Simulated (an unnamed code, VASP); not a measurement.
Two plane-wave programs on Cr

```
Cr
1.0
    -1.42485    1.42485    1.42485
     1.42485   -1.42485    1.42485
     1.42485    1.42485   -1.42485
Cr
1
Direct
  0.00000 0.00000 0.00000
```

Alike in both runs: task relaxation of cell and atoms; functional PBE; k mesh 20 × 20 × 20; occupations gaussian, width 0.1 eV; no spin polarisation.

```csv
,VASP,unnamed code
version,VASP 6.6.1,unnamed code
potentials or method,"VASP PAW PBE potentials, release 64 (Cr_pv)","scalar-relativistic, plane waves, PAW"
plane-wave cutoff (eV),600,420
valence electrons in the cell,12,14
```

|  | VASP | unnamed code | unnamed code less VASP |
| --- | --- | --- | --- |
| gap on the k mesh at the Fermi level, each at its own relaxed structure (eV) | none | none | - |
| relaxed volume (Å³/atom) | 11.52 | 11.55 | +0.024 |
| relaxed cell length with the largest relative difference (Å) | 2.465 | 2.466 | +0.0017 |

A gap of «none» marks a metal or a gap that the smearing closes. The two sets of potentials don't hold the same shells in valence.

Caveats: the run has no spin polarisation. Spin polarisation is off, so any magnetic state and its effect on volume and gap are missing.

Cost of the runs:

|  | VASP | unnamed code |
| --- | --- | --- |
| wall time | not given | 7.5 s |
| run on | 1 core | 1 thread |
| processor | AMD EPYC 7R43 (Zen 3) | Arm Neoverse V2 |
| launch command | `mpirun -np 1 vasp_std > vasp.out` | `dft run input.yaml --threads 1 --pin off --max-ram 2560MiB --backend cpu --events-out ev --progress --plain --runs-dir out` |

Each run was timed once on a shared host, so it is rough. The unnamed code's time covers its whole relaxation, of 4 steps. The unnamed code was a development build.
